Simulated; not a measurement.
## AgAu: the effect of target pressure

The system is AgAu.

```
Au Ag
1.0
     2.93517    0.00000    0.00000
    -1.46758    2.54193    0.00000
     0.00000    0.00000    4.69691
Au Ag
1 1
Direct
  0.66667 0.33333 0.00000
  0.00000 0.00000 0.50000
```

The cell comes from a database or a generator and needn't be the stable form of this composition.

Alike in all runs:

- Program: an electronic-structure code
- Task: relaxation of cell and atoms
- Functional: PBEsol
- Potentials or basis: built-in PAW
- Cutoff: 420 eV (not typed: the program's choice for these potentials)
- k mesh: 10 × 10 × 6
- Occupations: fermi-dirac, width 0.05 eV
- Spin: no spin polarisation

Each run relaxes the cell or the atoms first.

One run gave: relaxed volume 16.32 Å³/atom. Which target pressure did it use?
A. 5 GPa
B. 2 GPa
C. 30 GPa
D. 0 GPa
E. 10 GPa

A.

```tsv
target pressure	relaxed volume (Å³/atom)
0 GPa	16.85
2 GPa	16.62
5 GPa	16.32
10 GPa	15.89
20 GPa	15.19
30 GPa	14.65
```

Caveats: the plane-wave basis is chosen anew once the cell has moved, so the energies of steps on either side of that aren't comparable; the PAW data sets come from PBE, with cores solved anew for the run's functional, which leaves a small shift of forces and pressure; the volume moved by over 15 % (some runs).

Timing: 6 timed runs behind this (PBEsol cell relaxation; inputs of 2 atoms) needed 16 to 20 s of wall time each (median 18 s), on 2 threads of Arm Neoverse V1. Launch command: `dft run input.yaml --threads 2 --pin off --max-ram 5632MiB --backend cpu --events-out ev --progress --plain --runs-dir out`. The hosts were shared, so the times are rough. The program was a development build.
